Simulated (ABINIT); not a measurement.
Set up this calculation in ABINIT 10.8.3 (patched build), as the native input.

```yaml
Task: band structure
Functional: PBEsol
Potentials_or_basis: JTH PAW PBE v2.0
Cutoff: 707 eV
k_mesh: 7 × 7 × 7
Occupations: fermi-dirac, width 0.05 eV
Spin: no spin polarisation
Fine-grid_cutoff: 1306.15 eV
```

The system is Sn2Ir.

```
Ir Sn
1.0
     0.00000    3.16900    3.16900
     3.16900    0.00000    3.16900
     3.16900    3.16900    0.00000
Ir Sn
1 2
Cartesian
  0.0000 0.0000 0.0000
  4.7535 4.7535 4.7535
  1.5845 1.5845 1.5845
```

These files were run (other wordings do the same):

run.abi

```
# Datasets: ground state, then fixed potential
ndtset 2

# Pseudopotentials
pp_dirpath "./"
pseudos "Ir.GGA_PBE-JTH.xml, Sn.GGA_PBE-JTH.xml"

# Structure
acell 4.4816427792 4.4816427792 4.4816427792 Angstrom
rprim
     0.0000000000     0.7071067812     0.7071067812
     0.7071067812     0.0000000000     0.7071067812
     0.7071067812     0.7071067812     0.0000000000
ntypat 2
znucl 77 50
natom 3
typat 1 2 2
xred
     0.0000000000     0.0000000000     0.0000000000
     0.7500000000     0.7500000000     0.7500000000
     0.2500000000     0.2500000000     0.2500000000

# Plane-wave basis
ecut 26.0
pawecutdg 48.0
pawxcdev 0

# Exchange and correlation
ixc -116133

# Bands and occupations
occopt 3
tsmear 0.05 eV

# SCF cycle
nstep 100

# Output
iomode 3
prtwf 0
prteig 0
prtebands 0
enunit 1
prtden1 1

# Dataset 1
kptopt1 1
ngkpt1 7 7 7
nshiftk1 1
shiftk1 0.0 0.0 0.0
nband1 26
tolvrs1 1.0e-9

# Dataset 2: bands along G-X-W-K-G-L-U-W-L-K
iscf2 -2
getden2 1
nband2 32
nbdbuf2 4
tolwfr2 1.0e-11
kptopt2 -9
ndivsm2 5
prteig2 1
prtvol2 -3
kptbounds2
     0.0000000000     0.0000000000     0.0000000000
     0.5000000000     0.0000000000     0.5000000000
     0.5000000000     0.2500000000     0.7500000000
     0.3750000000     0.3750000000     0.7500000000
     0.0000000000     0.0000000000     0.0000000000
     0.5000000000     0.5000000000     0.5000000000
     0.6250000000     0.2500000000     0.6250000000
     0.5000000000     0.2500000000     0.7500000000
     0.5000000000     0.5000000000     0.5000000000
     0.3750000000     0.3750000000     0.7500000000
```

Potentials or basis: JTH PAW PBE v2.0.

Command:

```sh
$ abinit run.abi > log 2>&1
```

It gave:

- Pressure: -0.1 GPa
- Band gap on the k mesh: none (metal or under the smearing width)
- Valence electrons inside the program's atomic spheres: Ir 13.63; Sn 12.00

Caveat: the PAW data sets were made with another functional, which shifts forces and pressure a little; spin-orbit coupling is left out, which moves the levels of the heavy elements.

Run time: 4.5 min on 1 thread of Arm Neoverse V2, on a shared host, peak memory 0.24 GiB.
